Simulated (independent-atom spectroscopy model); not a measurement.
Microprobe k-ratios of RbNdS₂

Material: RbNdS₂, density 4.198 g/cm³ (from a cell in the Crystallography Open Database). k-ratios are calculated against notional pure-element standards by Monte Carlo with 8000 tracks; absorption is included, secondary fluorescence is not, and H to Be give no line.

Beam 25 keV at normal incidence, take-off angle 40°.

| line | mass share (%) | k-ratio | k / mass fraction | escaping fraction | mean depth (nm) |
| --- | --- | --- | --- | --- | --- |
| Rb Lα | 29.1 | 0.150 | 0.52 | 0.31 | 1000 |
| Nd Lα | 49.1 | 0.448 | 0.91 | 0.85 | 870 |
| S Kα | 21.8 | 0.119 | 0.55 | 0.39 | 980 |

Run: 1.3 s of CPU time on 1 thread of Intel(R) Xeon(R) Processor @ 2.60GHz (shared host), peak memory 0.87 GiB. The time includes the standards where they had not yet been cached.
